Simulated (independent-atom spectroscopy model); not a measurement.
BaIF: photoelectron survey

Material: BaIF, density 5.455 g/cm³ (from a cell in the Crystallography Open Database). Simulated survey. Each area is atoms × Dirac-Hartree-Slater cross section × dipole angular factor (unpolarised light) × TPP-2M mean free path, with flat transmission and tabulated elemental binding energies, so there are no chemical shifts. The TPP-2M gap parameter is set to 0, which shortens the paths if the solid is an insulator. At this photon energy non-dipole terms are ignored and TPP-2M is extrapolated. Listed are full shells bound by more than 14 eV, with kinetic energy above 150 eV and area above 1 % of the strongest (a doublet is listed only if both partners pass the cuts on binding and kinetic energy, and then whole if its stronger partner passes 1 %); Auger lines and the 2s levels of N, O and F are left out, and shallow levels are bands in real solids.

Input settings:

```yaml
task: "xps"
elements: ["Ba", "I", "F"]
counts: [1, 1, 1]
density: 5.455   # g/cm^3
photon_energy: 2984.3   # eV
source_analyser_angle: 60   # deg
valence_electrons: 16
tpp_gap_parameter: 0.0   # eV
```

Conditions: photon energy 2984.3 eV, 60° between source and analyser.

```csv
binding energy (eV),assignment,relative intensity
14.8,Ba 5p3/2,3.9
17.0,Ba 5p1/2,2.1
30.3,Ba 5s,2.4
48.9,I 4d5/2,13.1
50.6,I 4d3/2,9.3
89.9,Ba 4d5/2,19.6
92.6,Ba 4d3/2,13.9
123.0,I 4p,32.1
178.6,Ba 4p3/2,26.2
186.0,I 4s,10.6
192.0,Ba 4p1/2,13.7
253.5,Ba 4s,12.4
619.3,I 3d5/2,77.5
630.8,I 3d3/2,54.5
685.4,F 1s,20.9
780.5,Ba 3d5/2,100.0
795.7,Ba 3d3/2,70.4
875.0,I 3p3/2,86.0
931.0,I 3p1/2,43.9
1063.0,Ba 3p3/2,94.0
1072.0,I 3s,33.8
1137.0,Ba 3p1/2,47.0
1293.0,Ba 3s,34.3
```

Question: How do the shares of the listed intensity compare with the atomic fractions?

Answer: Ba: 53.5 % of the intensity, 33.3 % of the atoms; I: 43.9 % of the intensity, 33.3 % of the atoms; F: 2.5 % of the intensity, 33.3 % of the atoms. Subshell cross sections and mean free paths differ from peak to peak.
